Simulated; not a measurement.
**Ge2Mo: the effect of Hubbard term**

The system is Ge2Mo.

```
Mo Ge
1.0
    -1.66010    1.66010    4.09319
     1.66010   -1.66010    4.09319
     1.66010    1.66010   -4.09319
Mo Ge
1 2
Direct
  0.00000 0.00000 0.00000
  0.33833 0.33833 0.00000
  0.66167 0.66167 0.00000
```

The cell comes from a database or a generator and needn't be the stable form of this composition.

Alike in all runs:

```yaml
Program: an electronic-structure code
Task: band structure
Functional: LDA
Potentials_or_basis: built-in PAW
Cutoff: "420 eV (not typed: the program's choice for these potentials)"
k_mesh: 11 × 11 × 11
Occupations: fermi-dirac, width 0.05 eV
Spin: no spin polarisation
Path: "[[\"G\", \"X\", \"Y\", \"S\", \"G\", \"Z\", \"S1\", \"N\", \"P\", \"Y1\", \"Z\"], [\"X\", \"P\"]]"
Points_for_each_segment_of_the_path: 14
Hubbard_projectors: ortho-atomic (the default)
Double_counting: fll (the default)
```

Q: One run gave: pressure -6.3 GPa; largest force 0.33 eV/Å. Which Hubbard term did it use?
A. Mo d U = 1 eV
B. Mo d U = 8 eV
C. Mo d U = 3 eV
D. Mo d U = 5 eV
E. Mo d U = 4 eV

A: D.

| Hubbard term | pressure (GPa) | largest force (eV/Å) |
| --- | --- | --- |
| none | -5.9 | 0.01 |
| Mo d U = 1 eV | -6.1 | 0.07 |
| Mo d U = 2 eV | -6.3 | 0.13 |
| Mo d U = 3 eV | -6.4 | 0.20 |
| Mo d U = 4 eV | -6.5 | 0.26 |
| Mo d U = 5 eV | -6.3 | 0.33 |
| Mo d U = 6 eV | -5.9 | 0.41 |
| Mo d U = 8 eV | -3.4 | 0.63 |

Caveats: the PAW data sets come from PBE, with cores solved anew for the run's functional, which leaves a small shift of forces and pressure; U without spin polarisation on a metal has little footing (some runs); the U is typed as a test and isn't derived for this compound (some runs).

Wall times with 3 atoms in the input: LDA band structure, 3.7 s; LDA+U band structure (7 runs), 5.5 to 6.7 s each. They ran on 2 threads of Intel Xeon 6975P-C (Granite Rapids). Launch command: `dft run input.yaml --threads 2 --pin off --max-ram 5632MiB --backend cpu --events-out ev --progress --plain --runs-dir out`. The times give a sense of scale, and aren't a controlled comparison. The hosts were shared, and the program was a development build.
